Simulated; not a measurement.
A 5-atom cell of BaLiF3 (Pm-3m) from a materials database was relaxed with 4 functionals, cell and atoms free, the symmetry of the start kept (meshes: PBE 6×6×6, r2SCAN 6×6×6, PBEsol 6×6×6, LDA 6×6×6). Calculated for a static, non-magnetic cell.

The PBE result:
```cif
data_structure
_symmetry_space_group_name_H-M 'Pm-3m'
_symmetry_Int_Tables_number 221
_cell_length_a 4.0347
_cell_length_b 4.0347
_cell_length_c 4.0347
_cell_angle_alpha 90.000
_cell_angle_beta 90.000
_cell_angle_gamma 90.000
_cell_volume 65.68
loop_
_atom_site_label
_atom_site_type_symbol
_atom_site_symmetry_multiplicity
_atom_site_Wyckoff_symbol
_atom_site_fract_x
_atom_site_fract_y
_atom_site_fract_z
_atom_site_occupancy
Ba1 Ba 1 a 0.00000 0.00000 0.00000 1
Li1 Li 1 b 0.50000 0.50000 0.50000 1
F1 F 3 c 0.00000 0.50000 0.50000 1
```

The symmetry is Pm-3m (No. 221, cubic); conventional cell a = 4.035 Å, 13.14 Å³ an atom. Ba is surrounded by 12 F at 2.85 Å; Li is surrounded by 6 F at 2.02 Å; F is surrounded by 2 Li at 2.02 Å and 4 Ba at 2.85 Å.

Question: Order the functionals by the relaxed volume, smallest first.
A. PBE
B. PBEsol
C. LDA
D. r2SCAN

Answer: C (11.75 Å³/atom), B (12.40 Å³/atom), D (12.62 Å³/atom), A (13.14 Å³/atom).

Question: What lattice does PBEsol give?

Answer: a = 3.958 Å; the volume differs by -5.6 % from PBE's. Ba is surrounded by 12 F at 2.80 Å; Li is surrounded by 6 F at 1.98 Å; F is surrounded by 2 Li at 1.98 Å and 4 Ba at 2.80 Å.

Question: How does the cell change with r2SCAN?

Answer: a = 3.981 Å; the volume differs by -3.9 % from PBE's. Around Ba lie 12 F at 2.82 Å; around Li lie 6 F at 1.99 Å; around F lie 2 Li at 1.99 Å and 4 Ba at 2.82 Å.

Question: Held at the r2SCAN cell, what mean stress do LDA and PBE find, and does its sign point to their own minimum?

Answer: Yes. LDA -5.61 GPa, and its relaxed volume is -6.9 % from r2SCAN's; PBE +3.05 GPa, and its relaxed volume is +4.1 % from r2SCAN's. Compression counts positive, so a positive stress asks for a larger cell.

Wall times with 5 atoms in the input: LDA single point, 1.2 s; PBE band structure, 1.9 s; PBEsol relaxation, 3.6 s; PBE relaxation, 3.6 s; LDA relaxation, 5.8 s; r2SCAN relaxation, 6.7 s. They ran on 2 threads of AMD EPYC 7R13 (Zen 3). Launch command: `dft run input.yaml --threads 2 --pin off --max-ram 29491MiB --backend cpu --events-out ev --progress --plain --runs-dir out`. The times give a sense of scale, and aren't a controlled comparison. The hosts were shared with other jobs. The program was a development build.
